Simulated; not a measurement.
PbSe with Mg replacing Pb — gradients around a point defect

Defect: Mg replacing Pb, neutral cell, 54 atoms; a supercell of PbSe (rock salt type, Fm-3m) built from a structure deposited in the COD, with the ions relaxed around the defect (PBE).

Space group Fm-3m (No. 225); a = 18.3639 Å.

| site | Wyckoff | site symmetry | x | y | z |
| --- | --- | --- | --- | --- | --- |
| Mg | 4a | m-3m | 0.0000 | 0.0000 | 0.0000 |
| Pb2 | 48h | m.m2 | 0.1655 | 0.1655 | 0.0000 |
| Pb5 | 32f | .3m | 0.3334 | 0.1666 | 0.1666 |
| Pb15 | 24e | 4m.m | 0.5000 | 0.5000 | 0.3313 |
| Se28 | 32f | .3m | 0.1665 | 0.1665 | 0.1665 |
| Se30 | 24e | 4m.m | 0.5000 | 0.5000 | 0.1551 |
| Se32 | 48i | m.m2 | 0.5000 | 0.3337 | 0.3337 |
| Se41 | 4b | m-3m | 0.5000 | 0.5000 | 0.5000 |

One atom of each set is listed; the run and its k-mesh use a cell of 54 atoms with edges of 12.99, 12.99, 12.99 Å.

Method: Kohn–Sham DFT, PBE, plane waves and PAW, scalar-relativistic, 420 eV cutoff, Γ-centred 2×2×2 k-points, Fermi–Dirac smearing 0.01 eV.

V_zz is the principal component of the electric field gradient with the largest magnitude, η = (V_xx − V_yy)/V_zz and C_Q = eQV_zz/h.

Moments used: Q(25Mg) = 199.4 mb. A dash for C_Q marks nuclei without such a moment.

**Question.** List the sites by distance from the defect with their parameters.

**Answer.** The run is not spin-polarised.

```
site  atoms alike  distance (Å)  V_zz (10²¹ V/m²)     η  C_Q (MHz)
  Mg            1          0.00              0.00     –          0
Se30            6          2.85             -3.67  0.00          –
 Pb2           12          4.30              1.21  0.07          –
Se28            8          5.30              0.40  0.00          –
Pb15            6          6.08             10.52  0.00          –
Se32           12          6.85             -0.94  0.91          –
 Pb5            8          7.50            -0.026  0.00          –
Se41            1          9.18              0.00     –          –
```

In the pure host every site is cubic and has no gradient, so all of these come from the defect and its images; values under about 0.05 can also be noise of the relaxation.

The impurity has 6 Se at 2.85 Å.

The defect repeats with the cell of 54 atoms, so it feels its images. Se32, Pb5 and Se41 lie about as near to a second image as to the first, so V_zz and η there (zeros too) aren't those beside a lone defect. The relaxation keeps the site symmetry m-3m of the start, so the impurity can't leave its site; a start off the site could end lower. Spin–orbit coupling is left out, which by the program's warning shifts gradients at and beside heavy atoms such as Pb by some per cent, and by up to a factor of two. With a gap of 0.4 eV on this mesh, small gradients can still move by 0.1 × 10²¹ V/m² or more as the k-mesh gets denser. Where η is near 1 the sign of V_zz means little.

Run time: a run of the calculation behind this (54 atoms in its input) needed 2.4 min of wall time on 4 threads of Intel Xeon Platinum 8488C (Sapphire Rapids), with a peak memory of 7.7 GiB. Launch command: `dft run input.yaml --threads 4 --pin off --max-ram 10240MiB --backend cpu --events-out ev --progress --plain --runs-dir out`. The machine was shared, and the program was a development build.
